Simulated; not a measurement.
## TiAu under changes of volume

One of the cells (16.869 Å³/atom); the others are scaled copies at fixed shape and fractional positions:

```
Au Ti
1.0
     4.61507    0.00000    0.00000
     0.00000    2.95519    0.00000
     0.00000    0.00000    4.94751
Au Ti
2 2
Direct
  0.75000 0.50000 0.67589
  0.25000 0.50000 0.32411
  0.75000 0.00000 0.17981
  0.25000 0.00000 0.82019
```

The cell is a database's computed one.

```yaml
Program: an electronic-structure code
Functional: LDA
Potentials_or_basis: all-electron LAPW, scalar-relativistic
Cutoff: 229 eV (chosen from the basis error)
Basis_error_allowed: 0.002 eV/atom
k_mesh: 6 × 9 × 6
Occupations: fermi-dirac, width 0.05 eV
Spin: no spin polarisation
```

```csv
volume (Å³/atom),energy over the lowest point (meV/atom),pressure (GPa),largest force (eV/Å)
15.857,0.00,-0.9,0.243
16.194,5.88,-4.4,0.278
16.532,18.72,-7.5,0.309
16.869,?,?,?
17.206,62.11,-12.7,0.357
17.544,91.30,-14.8,0.375
17.881,124.64,-16.7,0.389
```

Problem. What does the run at 16.869 Å³/atom give?

Solution. Energy over the lowest point 37.70 meV/atom; pressure -10.3 GPa; largest force 0.335 eV/Å.

Worked out: A Birch-Murnaghan fit of order 3 (a polynomial in V^(-2/3)) to the other rows has its minimum at 15.77 Å³/atom, just outside them, with B0 = V·E''(V) = 181 GPa and B' = 4.9 at fixed shape and positions, which overstates the stiffness. It gives 37.71 meV/atom at 16.869 Å³/atom, against the run's 37.70, and -dE/dV = -10.4 GPa, against -10.3.

Energies are extrapolated to zero smearing.

The runs don't all hold the same shells in valence.

Run times: 7 timed runs behind this (LDA single point; inputs of 4 atoms) took 43 to 58 s of wall time each (median 57 s), on 2 threads of Arm Neoverse V1. Launch command: `dft run input.yaml --threads 2 --pin off --max-ram 8192MiB --backend cpu --events-out ev --progress --plain --runs-dir out`. The hosts were shared with other jobs. The program was a development build.
